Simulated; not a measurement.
**Two inputs for Sc2Cu2Ge4O13**

This input was run with an electronic-structure code:

```yaml
crystal:
  lattice:
    - [4.981419, 0.0, 0.0]
    - [0.0, 8.872205, 0.0]
    - [-1.314038, 0.0, 12.369969]
  atoms:
    - { symbol: Sc, position: [0.953871, 0.061782, 0.627191] }
    - { symbol: Sc, position: [0.046129, 0.561782, 0.372809] }
    - { symbol: Sc, position: [0.046129, 0.938218, 0.372809] }
    - { symbol: Sc, position: [0.953871, 0.438218, 0.627191] }
    - { symbol: Cu, position: [0.9528, 0.997709, 0.877116], spin: 1.0 }
    - { symbol: Cu, position: [0.0472, 0.497709, 0.122884], spin: 1.0 }
    - { symbol: Cu, position: [0.0472, 0.002291, 0.122884], spin: 1.0 }
    - { symbol: Cu, position: [0.9528, 0.502291, 0.877116], spin: 1.0 }
    - { symbol: Ge, position: [0.602002, 0.75, 0.514838] }
    - { symbol: Ge, position: [0.397998, 0.25, 0.485162] }
    - { symbol: Ge, position: [0.390257, 0.75, 0.992735] }
    - { symbol: Ge, position: [0.609743, 0.25, 0.007265] }
    - { symbol: Ge, position: [0.324806, 0.75, 0.751123] }
    - { symbol: Ge, position: [0.675194, 0.25, 0.248877] }
    - { symbol: Ge, position: [0.490841, 0.75, 0.232981] }
    - { symbol: Ge, position: [0.509159, 0.25, 0.767019] }
    - { symbol: O, position: [0.802603, 0.416997, 0.004399] }
    - { symbol: O, position: [0.197397, 0.916997, 0.995601] }
    - { symbol: O, position: [0.197397, 0.583003, 0.995601] }
    - { symbol: O, position: [0.802603, 0.083003, 0.004399] }
    - { symbol: O, position: [0.290111, 0.75, 0.432806] }
    - { symbol: O, position: [0.709889, 0.25, 0.567194] }
    - { symbol: O, position: [0.875623, 0.415353, 0.252433] }
    - { symbol: O, position: [0.124377, 0.915353, 0.747567] }
    - { symbol: O, position: [0.124377, 0.584647, 0.747567] }
    - { symbol: O, position: [0.875623, 0.084647, 0.252433] }
    - { symbol: O, position: [0.207232, 0.417048, 0.494802] }
    - { symbol: O, position: [0.792768, 0.917048, 0.505198] }
    - { symbol: O, position: [0.792768, 0.582952, 0.505198] }
    - { symbol: O, position: [0.207232, 0.082952, 0.494802] }
    - { symbol: O, position: [0.553388, 0.75, 0.87273] }
    - { symbol: O, position: [0.446612, 0.25, 0.12727] }
    - { symbol: O, position: [0.211243, 0.25, 0.676465] }
    - { symbol: O, position: [0.788757, 0.75, 0.323535] }
    - { symbol: O, position: [0.452338, 0.25, 0.346999] }
    - { symbol: O, position: [0.547662, 0.75, 0.653001] }
    - { symbol: O, position: [0.365277, 0.25, 0.893441] }
    - { symbol: O, position: [0.634723, 0.75, 0.106559] }
    - { symbol: O, position: [0.713815, 0.087344, 0.758406] }
    - { symbol: O, position: [0.286185, 0.587344, 0.241594] }
    - { symbol: O, position: [0.286185, 0.912656, 0.241594] }
    - { symbol: O, position: [0.713815, 0.412656, 0.758406] }
magnetization:
  spin_polarized: true
kpoints:
  mp_grid: { grid: [3, 2, 1] }
scf:
  occupations: { method: fermi_dirac, width: 0.02 }
hamiltonian:
  xc: pbe
  pseudopotentials: { kind: paw }
output:
  forces: true
  stress: true
  populations: true
  efg:
    quadrupole_moments_barn: { Sc: -0.22, Cu: -0.22, Ge: -0.196, O: -0.02558 }
    contact_densities: true
total_charge: -1
```

```sh
dft run input.yaml --threads 4 --pin off --max-ram 10240MiB --backend cpu --events-out ev --progress --plain --runs-dir out
```

It converged. Of its output the block on the nuclei alone is shown, without the SCF iterations, energies, forces and stress (one atom of each set, the first 14 sets):

```
--- PAW observables at the nuclei: V_zz in 10²¹ V/m², potentials from the cell's mean, atoms counted from 1 ---
  atom   1  Sc V_zz =    -2.762271   η = 0.9230   by run symmetry: allowed   C_q = +14.6941 MHz
            electrostatic potential = -2366.918648 V   contact ρ = 48558.499887 e/Å³   contact ρ_s (e/Å³): all electrons -0.014238, valence -0.010698
  atom   5  Cu V_zz =    -5.663534   η = 0.2975   by run symmetry: allowed   C_q = +30.1276 MHz
            electrostatic potential = -3754.217873 V   contact ρ = 147545.576341 e/Å³   contact ρ_s (e/Å³): all electrons -1.284571, valence +0.356019
  atom   9  Ge V_zz =    +5.188317   η = 0.0415   by run symmetry: allowed   C_q = -24.5888 MHz
            electrostatic potential = -4319.104169 V   contact ρ = 210212.412539 e/Å³   contact ρ_s (e/Å³): all electrons +0.036765, valence +0.036173
  atom  11  Ge V_zz =    -3.146359   η = 0.6749   by run symmetry: allowed   C_q = +14.9114 MHz
            electrostatic potential = -4319.923274 V   contact ρ = 210217.655066 e/Å³   contact ρ_s (e/Å³): all electrons -0.286243, valence -0.280200
  atom  13  Ge V_zz =    -2.335363   η = 0.7528   by run symmetry: allowed   C_q = +11.0679 MHz
            electrostatic potential = -4319.404577 V   contact ρ = 210213.736472 e/Å³   contact ρ_s (e/Å³): all electrons +0.215131, valence +0.211386
  atom  15  Ge V_zz =    +4.120528   η = 0.4192   by run symmetry: allowed   C_q = -19.5282 MHz
            electrostatic potential = -4319.532895 V   contact ρ = 210216.223467 e/Å³   contact ρ_s (e/Å³): all electrons +0.210276, valence +0.206635
  atom  17  O  V_zz =   -10.264920   η = 0.6692   by run symmetry: allowed   C_q = +6.3491 MHz
            electrostatic potential = -622.387296 V   contact ρ = 2157.688971 e/Å³   contact ρ_s (e/Å³): all electrons +0.579412, valence +0.747369
  atom  21  O  V_zz =    +9.757869   η = 0.3553   by run symmetry: allowed   C_q = -6.0355 MHz
            electrostatic potential = -621.682479 V   contact ρ = 2156.569191 e/Å³   contact ρ_s (e/Å³): all electrons -0.000928, valence +0.004414
  atom  23  O  V_zz =    +9.562442   η = 0.7153   by run symmetry: allowed   C_q = -5.9146 MHz
            electrostatic potential = -621.970191 V   contact ρ = 2157.056830 e/Å³   contact ρ_s (e/Å³): all electrons +0.491198, valence +0.543879
  atom  27  O  V_zz =    +8.999858   η = 0.0742   by run symmetry: allowed   C_q = -5.5666 MHz
            electrostatic potential = -621.787558 V   contact ρ = 2156.722085 e/Å³   contact ρ_s (e/Å³): all electrons +0.001182, valence +0.001895
  atom  31  O  V_zz =   -10.750971   η = 0.8176   by run symmetry: allowed   C_q = +6.6497 MHz
            electrostatic potential = -621.777175 V   contact ρ = 2158.054885 e/Å³   contact ρ_s (e/Å³): all electrons -0.014104, valence -0.000761
  atom  33  O  V_zz =    +9.176630   η = 0.3899   by run symmetry: allowed   C_q = -5.6759 MHz
            electrostatic potential = -621.844724 V   contact ρ = 2156.475799 e/Å³   contact ρ_s (e/Å³): all electrons +0.029539, valence +0.034648
  atom  35  O  V_zz =   +13.459815   η = 0.2777   by run symmetry: allowed   C_q = -8.3252 MHz
            electrostatic potential = -621.702434 V   contact ρ = 2155.786941 e/Å³   contact ρ_s (e/Å³): all electrons +0.044405, valence +0.053282
  atom  37  O  V_zz =   -10.471634   η = 0.8246   by run symmetry: allowed   C_q = +6.4769 MHz
            electrostatic potential = -621.887435 V   contact ρ = 2158.122041 e/Å³   contact ρ_s (e/Å³): all electrons -0.020137, valence -0.009577
```

Question: Can these gradients be trusted, and how do they compare with a run on standard settings?

Answer: Not as converged values. Against the standard input the change is `total_charge`: not typed → -1; `kpoints.mp_grid.grid`: [5, 3, 2] → [3, 2, 1]. A site carries the number of its first atom; V_zz in 10²¹ V/m².

```csv
site,V_zz standard,η standard,V_zz here,η here
Sc,-2.77,0.94,-2.76,0.92
Cu,-11.44,0.16,-5.66,0.30
Ge9,5.55,0.01,5.19,0.04
Ge11,2.56,0.61,-3.15,0.67
Ge13,2.61,0.65,-2.34,0.75
Ge15,4.46,0.58,4.12,0.42
O17,-10.32,0.70,-10.26,0.67
O21,9.60,0.32,9.76,0.36
O23,9.53,0.85,9.56,0.72
O31,-10.87,0.76,-10.75,0.82
O33,9.51,0.38,9.18,0.39
O39,9.28,0.74,9.23,0.60
```

The largest change of V_zz along a kept axis is on Cu, from -11.44 to -5.66. In per cent, |V_zz| changes by 0 on Sc, -50 on Cu, -8 to -7 on Ge, -3 to +2 on O (all sites that start above 2, bar those whose gradient vanishes or changes sign or whose main axis turns by over 40°). Where |V_zz| stays above 0.1 and the axes keep their order, η moves most on Ge15, from 0.58 to 0.42. On Ge13, Ge11 the largest principal value lies along another axis in the second run, so the two V_zz can't be compared directly. The table leaves out 3 of the 15 sites, with |V_zz| up to 13.52; their tensors move by 0.70 at most along any direction. The statements above cover all sites. The changed cell holds a charge of -1 on a uniform background, so it isn't the neutral crystal. At these positions the changed run has forces up to 0.5 eV/Å, so its atoms aren't at their own equilibrium. The gap no longer holds the Fermi energy in the changed run, so its gradients also hang on the k-mesh and the smearing. The absolute magnetisation of the cell goes from 4.3 to 3.2 μB. SCF iterations: 16 and 21. In the changed run the k-mesh is coarser than the standard one, so its values aren't converged ones.

On the reference run: With a gap of 0.5 eV on this mesh, the gradients can still move by some per cent as the k-mesh gets denser. All moments are parallel here, as the start or the cell imposes; many such compounds order antiparallel, where fields and spin densities carried over to other atoms largely cancel. The magnetic order is the one that the run reached from its start moments, not necessarily the measured one.

Time and hardware: of two timed runs behind this (inputs of 42 atoms), the shorter took 54 s of wall time and the longer 2.2 min, on 4 threads of Intel Xeon Platinum 8488C (Sapphire Rapids). The hosts were shared, so the times are rough. The program was a development build.
